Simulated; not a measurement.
InGaP$_{2}$: an elastic constant from a strain scan

Theory: DFT r2SCAN, scalar-relativistic, plane waves, PAW. Settings: plane waves to 500 eV, k-mesh 12×12×12 (Γ-centred), Gaussian smearing 0.05 eV. No spin polarisation. Energies are free energies at this smearing, counted from the undisturbed cell; pressure is positive in compression.

Reference structure (relaxed at this level; it needn't be the usual structure):

```yaml
crystal:
  lattice:
    - [2.00689, 1.15868, 6.58823]
    - [-2.00689, 1.15868, 6.58823]
    - [0.00000, -2.31736, 6.58823]
  atoms:
    - { symbol: In, position: [0.50061, 0.50061, 0.50061] }
    - { symbol: Ga, position: [0.00024, 0.00024, 0.00024] }
    - { symbol: P, position: [0.11930, 0.11930, 0.11930] }
    - { symbol: P, position: [0.62985, 0.62985, 0.62985] }
```

The cell is strained by ε times the Voigt pattern (0, 1, 0, 0, 0, 0) (xx, yy, zz, yz, xz, xy; engineering shear) with fractional coordinates fixed. The cell holds 4 atoms in V0 = 91.92 Å³. The stress column is τ = (1/V0) dE/dε, got from the stress tensor σ (compression positive) at each point as −det(1 + εP) σ : P(1 + εP)⁻¹, with P the pattern as a tensor.

```
      ε  ΔE (meV/atom)  τ (GPa)
-0.0400         20.759   -7.644
-0.0300         11.353   -5.500
-0.0200          4.904   -3.517
 0.0000          0.000    0.004
 0.0100          1.137    1.560
 0.0300          9.666    4.309
 0.0400              ?        ?
```

Q: Which combination of elastic constants does this scan measure, and how large is it?

A: For small ε, τ = τ0 + Kε with K = pᵀCp, which for this pattern is C22 in the Cartesian frame shown. The parabola through τ at ε = -0.0200, 0 and 0.0100 has slope K = 162 GPa at zero. The energies per cell, E = NΔE, of the same two points give K = 2[E(ε₊)/ε₊ − E(ε₋)/ε₋]/[(ε₊ − ε₋)V0] = 167 GPa, in agreement. These are clamped-ion values.

Q: Predict the withheld row at ε = 0.0400 from the harmonic law, and compare.

A: ΔE = V0(τ0 ε + Kε²/2)/N = 18.664 meV/atom and τ = 6.50 GPa. The calculation gives 16.724 meV/atom and 5.52 GPa: the energy lies 10 % below the harmonic value, as bonds soften when stretched.

Forces appear on the atoms along this scan, and letting them relax would lower the energy and soften the response.

Cost: 7 of the runs behind this (r2SCAN single point; inputs of 4 atoms) took 50 s to 1.7 min of wall time each (median 84 s), on one thread of Intel Xeon 6975P-C (Granite Rapids). Launch command: `dft run input.yaml --threads 1 --pin off --max-ram 2560MiB --backend cpu --events-out ev --progress --plain --runs-dir out`. The hosts were shared, and the program was a development build.
